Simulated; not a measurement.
# ZnO2: the cost of one run

Program: an electronic-structure code. Level of theory: DFT PBEsol, scalar-relativistic, plane waves, PAW. These are calculated values, not measurements.

17 further runs of the same task are left out: 17 set aside as unsound or not needed.

## 1. The structure to begin with

Symmetry: Pa-3, No. 205, cubic system. Conventional cell: a = 4.868 Å, b = 4.868 Å, c = 4.868 Å, α = 90.00°, β = 90.00°, γ = 90.00°. Around Zn (site symmetry -3) lie 6 O at 2.10 Å. O (site symmetry 3) is surrounded by 1 O at 1.47 Å and 3 Zn at 2.10 Å.

Coordinates:

```xyz
12
Lattice="4.8684 0.0000 0.0000 0.0000 4.8684 0.0000 0.0000 0.0000 4.8684" Properties=species:S:1:pos:R:3 pbc="T T T"
Zn    0.0000    2.4342    2.4342
Zn    2.4342    2.4342    0.0000
Zn    2.4342    0.0000    2.4342
Zn    0.0000    0.0000    0.0000
O     2.0084    0.4258    4.4426
O     0.4258    4.4426    2.0084
O     4.4426    2.0084    0.4258
O     2.8600    2.8600    2.8600
O     2.0084    2.0084    2.0084
O     0.4258    2.8600    4.4426
O     4.4426    0.4258    2.8600
O     2.8600    4.4426    0.4258
```

It goes back to an entry of the Materials Project, which need not be the stable form.

This cell was relaxed beforehand with the same method: volume 9.62 Å³/atom, gap on the mesh 2.23 eV.

## 2. Plan of the line

The energy is mapped over volume and the cell's shape.

- volume per atom: 7 values from 8.846 to 10.385 Å³
- length along [111] over the lengths across it, relative to the cubic cell: 7 values from 0.834 to 1.200

Nothing else is relaxed (fractional coordinates fixed). Energies count from the relaxed crystal. Points are written as (first, second).

## 3. Point (8.846 Å³, 1.000)

input.yaml

```yaml
crystal:
  lattice:
    - [4.7348845453, 0.0, 0.0]
    - [0.0, 4.7348845453, 0.0]
    - [0.0, 0.0, 4.7348845453]
  atoms:
    - { symbol: Zn, position: [0.0, 0.5, 0.5] }
    - { symbol: Zn, position: [0.5, 0.5, 0.0] }
    - { symbol: Zn, position: [0.5, 0.0, 0.5] }
    - { symbol: Zn, position: [0.0, 0.0, 0.0] }
    - { symbol: O, position: [0.4125424087, 0.0874575913, 0.9125424087] }
    - { symbol: O, position: [0.0874575913, 0.9125424087, 0.4125424087] }
    - { symbol: O, position: [0.9125424087, 0.4125424087, 0.0874575913] }
    - { symbol: O, position: [0.5874575913, 0.5874575913, 0.5874575913] }
    - { symbol: O, position: [0.4125424087, 0.4125424087, 0.4125424087] }
    - { symbol: O, position: [0.0874575913, 0.5874575913, 0.9125424087] }
    - { symbol: O, position: [0.9125424087, 0.0874575913, 0.5874575913] }
    - { symbol: O, position: [0.5874575913, 0.9125424087, 0.0874575913] }
basis:
  ecutwfc: 520.0
kpoints:
  mp_grid: { grid: [6, 6, 6] }
hamiltonian:
  xc: pbesol
  pseudopotentials: { kind: paw, paw: { folder: soft_1 } }
scf:
  occupations: { method: gaussian, width: 0.05 }
output:
  forces: true
  stress: true
  eigenvalues: true
```

Started as:

```
$ dft run input.yaml --threads 4 --pin off --max-ram 8192MiB --backend cpu --events-out ev --progress --plain --runs-dir out
```

Q: Estimate wall time and peak memory on 4 threads of Arm Neoverse N1, shared host.

About 8.2 s, with a peak of 0.58 GiB.
